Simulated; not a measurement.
Cd₂TeSe (P-4m2), symmetry broken, then relaxed

Level of theory: DFT r2SCAN, scalar-relativistic, plane waves, PAW. Settings: plane waves to 500 eV, k-mesh 6×6×2 (Γ-centred), Gaussian smearing 0.05 eV. No spin polarisation. Energies are free energies at this smearing, counted from the undisturbed cell; pressure is positive in compression.

Reference structure (relaxed at this level; it needn't be the usual structure):

```xyz
8
Lattice="4.4961 0.0000 0.0000 0.0000 4.4961 0.0000 0.0000 0.0000 12.6438" Properties=species:S:1:pos:R:3 pbc="T T T"
Cd    2.2480    0.0000    4.8542
Cd    2.2480    0.0000   11.1761
Cd    0.0000    2.2480    1.4677
Cd    0.0000    2.2480    7.7895
Te    0.0000    0.0000    3.1609
Te    0.0000    0.0000    9.4828
Se    2.2480    2.2480    0.0000
Se    2.2480    2.2480    6.3219
```

The atoms are displaced (Å, in the unstrained cell):

```tsv
atom	ux	uy	uz
Cd1	0.007	-0.032	0.002
Cd2	-0.007	0.032	-0.002
Cd3	0.000	-0.011	-0.014
Cd4	0.000	0.011	0.014
Te5	-0.003	0.008	-0.013
Te6	0.003	-0.008	0.013
Se7	0.011	-0.042	-0.009
Se8	-0.011	0.042	0.009
```

Cell and atoms are then relaxed.

Question: Does the relaxation return to the undisturbed structure?

Answer: Yes (up to a choice of domain or origin): same space group and volume, and an energy 0.0 meV/atom from it. The disturbance itself cost 3.5 meV/atom. The final space group reads P-4m2 (tolerance 0.05 Å) and the volume changes by 0.00 %.

Final structure:

```xyz
8
Lattice="4.4959 0.0001 0.0000 0.0001 4.4959 -0.0001 0.0000 -0.0002 12.6445" Properties=species:S:1:pos:R:3 pbc="T T T"
Cd    2.2492    4.4929    4.8546
Cd    2.2467    0.0025   11.1768
Cd    4.4956    2.2499    1.4677
Cd    0.0005    2.2463    7.7899
Te    0.0009    0.0014    3.1611
Te    4.4950    4.4948    9.4833
Se    2.2477    2.2500   12.6443
Se    2.2484    2.2455    6.3223
```

The relaxation, step by step (energy from the first step; small jumps at an unchanged geometry come where the plane waves are selected anew for the new cell):

| step | ΔE (meV/atom) | largest force component (eV/Å) | pressure (GPa) |
| --- | --- | --- | --- |
| 1 | 0.0 | 0.362 | 0.06 |
| 2 | -1.8 | 0.177 | 0.10 |
| 3 | -3.4 | 0.019 | 0.01 |
| 4 | -3.5 | 0.001 | 0.00 |
| 5 | -3.5 | 0.001 | 0.00 |

Cost: 3 runs of about 16 core-minutes in all, on Arm Neoverse V2 (shared hosts).